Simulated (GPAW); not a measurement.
## TiO in GPAW: convergence with plane-wave cutoff (eV)

TiO:

```
CELL_PARAMETERS angstrom
3.03100 0.00000 0.00000
-1.51550 2.62492 0.00000
0.00000 0.00000 3.23770
ATOMIC_POSITIONS crystal
Ti 0.66667 0.33333 0.00000
O 0.00000 0.00000 0.50000
```

```yaml
Program: GPAW 26.7.0
Task: convergence study
Functional: PBE
Potentials_or_basis: GPAW PAW data sets (gpaw-data 1.2.1)
Cutoff: 300 eV
Basis: pw
k_mesh: 8 × 8 × 6
Occupations: fermi-dirac, width 0.05 eV
Spin: no spin polarisation
```

These are the settings of the first run; the series varies plane-wave cutoff (eV), with any setting tied to it.

Hardware: 1 thread of Arm Neoverse V1, on a shared host.

```csv
plane-wave cutoff (eV),"energy less the tightest run, at zero smearing (meV/atom)",pressure (GPa),SCF cycles,CPU time (s),peak memory (GiB)
300,3629.82,-144.88,11,7.5,0.13
350,1875.29,-106.77,11,8,0.13
400,954.04,-77.87,11,8.3,0.13
500,243.56,-48.16,10,10,0.14
600,64.12,-38.76,10,15,0.14
700,16.32,-35.85,10,14,0.15
800,4.21,-34.91,10,17,0.16
1000,0.54,-34.59,10,28,0.18
1200,0.00,-34.56,10,31,0.2
```

Against the tightest run, the energy stays within 1 meV/atom from 1000 on; the pressure stays within 0.1 GPa from 1000 on. The tightest run that finished is the yardstick and may itself not be fully converged.

Caveat, for the tightest run too: the pressure on the cell as given is tens of GPa.
